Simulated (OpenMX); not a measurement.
## LuN under changes of volume

One of the cells (13.803 Å³/atom); the others are scaled copies at fixed shape and fractional positions:

```
CELL_PARAMETERS angstrom
0.00000 2.39878 2.39878
2.39878 0.00000 2.39878
2.39878 2.39878 0.00000
ATOMIC_POSITIONS crystal
Lu 0.00000 0.00000 0.00000
N 0.50000 0.50000 0.50000
```

```yaml
Program: OpenMX 3.8.5
Functional: PBE
Potentials_or_basis: OpenMX 2013 PBE set, Lu8.0-s3p2d2f1, N6.0-s2p2d1, fixed grid of 32 × 32 × 32 points
k_mesh: 11 × 11 × 11
Occupations: fermi-dirac, width 0.05 eV
Spin: no spin polarisation
```

```csv
volume (Å³/atom),energy over the lowest point (meV/atom),gap on the mesh (eV)
12.720,?,?
12.991,12.89,0.17
13.262,2.65,0.23
13.803,0.00,0.32
14.074,6.35,0.36
14.344,17.18,0.40
```

Problem. What does the run at 12.720 Å³/atom give?

Solution. Energy over the lowest point 30.51 meV/atom; gap on the mesh 0.12 eV.

Worked out: A Birch-Murnaghan fit of order 3 (a polynomial in V^(-2/3)) to the other rows has its minimum at 13.59 Å³/atom with B0 = V·E''(V) = 160 GPa and B' = 4.3. It gives 29.95 meV/atom at 12.720 Å³/atom, against the run's 30.51. A straight line through the other rows of the gap, of slope 2.29 eV per unit of ln V, extrapolates to 0.13 eV, against the run's 0.12.

Energies are extrapolated to zero smearing.

Caveats: spin-orbit coupling is left out, which moves the levels of the heavy elements; an odd mesh through Γ misses points on the zone boundary, where band edges often lie; the basis of atomic orbitals isn't converged, which shifts pressures, moduli and gaps.

Run times: 6 timed runs behind this (PBE single point; inputs of 2 atoms) took 2.7 to 3 min of wall time each (median 2.9 min), on one thread of Arm Neoverse V1. Launch command: `openmx LuN.dat -nt 1 > LuN.std`. The hosts were shared with other jobs, which can slow a run.
